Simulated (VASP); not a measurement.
Input of a VASP 6.6.1 run:

File INCAR:

```
  PREC = Accurate
  ENCUT = 520
  EDIFF = 1E-6
  ISMEAR = -1
  SIGMA = 0.1
  LREAL = F
  LASPH = T
  NELM = 100
  ALGO = Fast
  ISIF = 2
  LWAVE = F
  LCHARG = T
  GGA = PE
  LELF = T
  LVHAR = T
  NBANDS = 55
```

File KPOINTS:

```
regular mesh
0
Gamma
  6 6 4
```

File POSCAR:

```
Ga2S3
1.0
    0.0000000000      6.4098820000      0.0000000000
    5.5664230000     -3.2049410000      0.0000000000
    3.6423760000      0.0000000000     -6.0214000000
Ga S
4 6
Direct
    0.4444700000      0.0842600000      0.8748800000
    0.6397900000      0.0842600000      0.3748800000
    0.1323200000      0.4005200000      0.8844100000
    0.2682000000      0.4005200000      0.3844100000
    0.0811000000      0.9900000000      0.0162000000
    0.9089000000      0.9900000000      0.5162000000
    0.2453000000      0.6756000000      0.5001000000
    0.4303000000      0.6756000000      0.0001000000
    0.7581000000      0.3482000000      0.9916000000
    0.5901000000      0.3482000000      0.4916000000
```

Potentials or basis: VASP PAW PBE potentials, release 64 (Ga_d, S).

The run is started by

```console
$ cat potpaw_PBE.64/Ga_d/POTCAR potpaw_PBE.64/S/POTCAR > POTCAR
$ mpirun -np 1 vasp_std > vasp.out
```

Problem. What does it give for the pressure?

Solution. 2.9 GPa.

Problem. Estimate the band gap on the k mesh.

Solution. 1.87 eV, direct.

Problem. What does it give for the largest force?

Solution. 0.220 eV/Å.

Stress tensor (GPa, compression positive):
```
2.80 0.00 0.19
0.00 3.02 0.00
0.19 0.00 2.89
```

A k mesh can miss the band edges. PBE gaps usually lie below the measured ones, often by a third to a half.

Time and hardware: the PBE single point behind this (10 atoms in its input) needed 6.2 min of wall time on one MPI rank of Intel Xeon 6975P-C (Granite Rapids). The host was shared with other jobs.
